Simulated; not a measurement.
**Na3N under strains and displacements**

The calculation used DFT PBE, scalar-relativistic, plane waves, PAW.

Cutoff 420 eV; k points 12×12×10 on the computed 4-atom cell (Γ-centred); Gaussian smearing, width 0.10 eV; no spin polarisation.

Reference cell:

```
Na N
1.0
     4.48495    0.00000    0.00000
    -2.24248    3.88408    0.00000
     0.00000    0.00000    4.75924
Na N
3 1
Direct
  0.33333 0.66667 0.00000
  0.66667 0.33333 0.00000
  0.00000 0.00000 0.50000
  0.00000 0.00000 0.00000
```

Each variant moves atoms of this cell by the vectors given, if any (Å), and then applies a symmetric strain (tensor components, Cartesian axes). The reference cell isn't relaxed at this level. Energies are per atom at zero smearing, counted from the lowest variant. Pressure is positive in compression.

1. strain (xx yy zz yz xz xy, %) -1.06 -1.06 -2.56 0.00 0.00 0.00
2. strain (xx yy zz yz xz xy, %) 1.09 1.09 10.09 0.00 0.00 0.00
3. strain (xx yy zz yz xz xy, %) -4.19 -4.19 -2.69 0.00 0.00 0.00
4. strain (xx yy zz yz xz xy, %) 2.21 2.21 0.71 0.00 0.00 0.00
5. strain (xx yy zz yz xz xy, %) -0.83 -0.83 2.17 0.00 0.00 0.00

```json
{"variant": "1", "ΔE (meV/atom)": "1.9", "P (GPa)": "1.29", "space group": "P6/mmm"}
{"variant": "2", "ΔE (meV/atom)": "34.6", "P (GPa)": "-2.33", "space group": "P6/mmm"}
{"variant": "3", "ΔE (meV/atom)": "20.4", "P (GPa)": "3.66", "space group": "P6/mmm"}
{"variant": "4", "ΔE (meV/atom)": "3.3", "P (GPa)": "-1.29", "space group": "P6/mmm"}
{"variant": "5", "ΔE (meV/atom)": "0.0", "P (GPa)": "-0.22", "space group": "P6/mmm"}
```

Timing: 5 timed runs behind this (PBE single point; inputs of 4 atoms) needed 19 to 22 s of wall time each (median 21 s), on one thread (processor not recorded). Launch command: `dft run input.yaml --threads 1 --pin off --max-ram 1331MiB --backend cpu --events-out ev --progress --plain --runs-dir out`. The program was a development build.
